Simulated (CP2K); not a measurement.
## AlAs under changes of volume

One of the cells (22.675 Å³/atom); the others are scaled copies at fixed shape and fractional positions:

```
CELL_PARAMETERS angstrom
4.00279 0.00000 0.00000
2.00140 3.46652 0.00000
2.00140 1.15551 3.26826
ATOMIC_POSITIONS crystal
As 0.75000 0.75000 0.75000
Al 0.00000 0.00000 0.00000
```

* Program: CP2K 2026.2
* Functional: PBE
* Potentials or basis: POTENTIAL_UZH As GTH-PBE-q5, Al GTH-PBE-q3; TZVP-MOLOPT-PBE-GTH basis
* Density cutoff: 6123 eV
* k mesh: 8 × 8 × 8
* Occupations: fermi-dirac, width 0.05 eV
* Spin: no spin polarisation

```csv
volume (Å³/atom),energy over the lowest point (meV/atom),pressure (GPa),gap on the mesh (eV)
21.314,?,?,?
21.768,33.91,6.4,1.39
22.221,18.49,4.5,1.43
22.675,8.01,2.9,1.47
23.128,1.99,1.4,1.50
23.582,0.00,0.0,1.53
24.035,1.66,-1.2,1.56
```

**Question.** What does the run at 21.314 Å³/atom give?

**Answer.** Energy over the lowest point 54.79 meV/atom; pressure 8.4 GPa; gap on the mesh 1.35 eV.

Worked out: A Birch-Murnaghan fit of order 3 (a polynomial in V^(-2/3)) to the other rows has its minimum at 23.59 Å³/atom with B0 = V·E''(V) = 67 GPa and B' = 4.3. It gives 54.84 meV/atom at 21.314 Å³/atom, against the run's 54.79, and -dE/dV = 8.4 GPa, against 8.4. A straight line through the other rows of the gap, of slope 1.7 eV per unit of ln V, extrapolates to 1.36 eV, against the run's 1.35.

Energies are extrapolated to zero smearing.

Caveats: the basis of atomic orbitals isn't converged, which shifts pressures, moduli and gaps.

A mesh can miss the band edges. Spin-orbit coupling on As is left out.

Run times: 7 timed runs behind this (PBE single point; inputs of 2 atoms) needed 18 to 25 s of wall time each (median 21 s), on one thread of Arm Neoverse V1. Launch command: `OMP_NUM_THREADS=1 cp2k.psmp -i alas_eos.inp -o alas_eos.out`. The hosts were shared, so the times are rough.
